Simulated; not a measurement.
Relaxed (001) slab cut from TaSe2 (space group P6_3/mmc (No. 194)); the slab's formula is TaSe2, its outer planes Se (top) and Se (bottom):

```xyz
12
Lattice="3.3907 0.0000 0.0000 -1.6954 2.9364 0.0000 0.0000 0.0000 37.2697" Properties=species:S:1:pos:R:3 pbc="T T T"
Se    1.6954    0.9788    7.4929
Ta    0.0000    1.9576    9.1586
Se    1.6954    0.9788   10.8144
Se    0.0000    1.9576   13.8050
Ta    1.6954    0.9788   15.4671
Se    0.0000    1.9576   17.1271
Se    1.6954    0.9788   20.1426
Ta    0.0000    1.9576   21.8026
Se    1.6954    0.9788   23.4647
Se    0.0000    1.9576   26.4552
Ta    1.6954    0.9788   28.1111
Se    0.0000    1.9576   29.7768
```

These are results of DFT LDA, scalar-relativistic, plane waves, PAW, not measurements. Plane waves to 420 eV, a k mesh through Γ of 12×12×1 on the computed 12-atom cell and Gaussian smearing (0.10 eV); no spin polarisation. The cell repeats along c with a dipole correction in the vacuum.

The potential is the smooth part; its values at the atoms depend on the PAW datasets.

(1) How does the plane-averaged electrostatic potential energy of an electron run along c, counted from the Fermi level?

Spin-orbit coupling is left out, which matters for the bands of heavy elements.

## Answers

(1) (z (Å), V (eV)): (2.68, 5.69), (2.98, 5.69), (3.28, 5.69), (3.58, 5.69), (3.88, 5.69), (4.17, 5.69), (4.47, 5.68), (4.77, 5.67), (5.07, 5.66), (5.37, 5.61), (5.66, 5.48), (5.96, 5.18), (6.26, 4.42), (6.56, 2.41), (6.86, -1.26), (7.16, -3.16), (7.45, -3.85), (7.75, -4.38), (8.05, -4.96), (8.35, -5.72), (8.65, -9.13), (8.94, -13.88), (9.24, -15.03), (9.54, -11.39), (9.84, -6.84), (10.14, -5.37), (10.44, -4.72), (10.73, -4.13), (11.03, -3.58), (11.33, -2.36), (11.63, 0.81), (11.93, 3.69), (12.22, 4.54), (12.52, 4.33), (12.82, 2.81), (13.12, -0.79), (13.42, -3.03), (13.72, -3.82), (14.01, -4.33), (14.31, -4.93), (14.61, -5.60), (14.91, -8.40), (15.21, -13.26), (15.50, -15.19), (15.80, -12.15), (16.10, -7.35), (16.40, -5.42), (16.70, -4.80), (16.99, -4.20), (17.29, -3.68), (17.59, -2.66), (17.89, 0.16), (18.19, 3.41), (18.49, 4.52), (18.78, 4.52), (19.08, 3.41), (19.38, 0.16), (19.68, -2.66), (19.98, -3.68), (20.27, -4.20), (20.57, -4.80), (20.87, -5.42), (21.17, -7.35), (21.47, -12.15), (21.77, -15.19), (22.06, -13.26), (22.36, -8.40), (22.66, -5.60), (22.96, -4.93), (23.26, -4.33), (23.55, -3.82), (23.85, -3.03), (24.15, -0.79), (24.45, 2.81), (24.75, 4.33), (25.05, 4.54), (25.34, 3.69), (25.64, 0.81), (25.94, -2.36), (26.24, -3.58), (26.54, -4.13), (26.83, -4.72), (27.13, -5.37), (27.43, -6.84), (27.73, -11.39), (28.03, -15.03), (28.32, -13.88), (28.62, -9.13), (28.92, -5.72), (29.22, -4.96), (29.52, -4.38), (29.82, -3.85), (30.11, -3.16), (30.41, -1.26), (30.71, 2.41), (31.01, 4.42), (31.31, 5.18), (31.60, 5.48), (31.90, 5.61), (32.20, 5.66), (32.50, 5.67), (32.80, 5.68), (33.10, 5.69), (33.39, 5.69), (33.69, 5.69), (33.99, 5.69), (34.29, 5.69), (34.59, 5.69)

The vacuum level lies 5.69 eV above the Fermi level.

Cost: 1 run of about 3.3 core-minutes, on Intel Xeon Platinum 8259CL (Skylake/Cascade Lake) (shared hosts).